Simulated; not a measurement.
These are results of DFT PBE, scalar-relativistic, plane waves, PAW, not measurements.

Settings: cutoff 420 eV, Γ-centred mesh 12×12×10 on the computed 3-atom cell, Gaussian smearing of 0.10 eV; no spin polarisation.

```
CELL_PARAMETERS angstrom
3.99695 -0.15320 -0.02658
-2.13115 3.36117 -0.05653
-0.02873 -0.08715 4.14149
ATOMIC_POSITIONS crystal
Y 0.00000 0.00000 0.00000
Si 0.31195 0.62437 0.47135
Si 0.68805 0.37563 0.52865
```

Is this geometry at equilibrium? Which atom feels the largest force?

It isn't. Atom 2 (Si) feels (1.33, 2.58, 0.03) eV/Å, 2.902 eV/Å in size, and symmetry-related atoms feel the same size.

Give all forces and the stress.

| atom | Fx | Fy | Fz |
| --- | --- | --- | --- |
| Y1 | 0.000 | 0.000 | 0.000 |
| Si2 | 1.329 | 2.579 | 0.029 |
| Si3 | -1.329 | -2.579 | -0.029 |
Stress (GPa, compression positive):
```
22.61  3.92 -0.67
 3.92  9.33  4.95
-0.67  4.95  2.72
```

Time and hardware: the PBE single point behind this (3 atoms in its input) took 16 s on one thread (processor not recorded). The program was a development build.
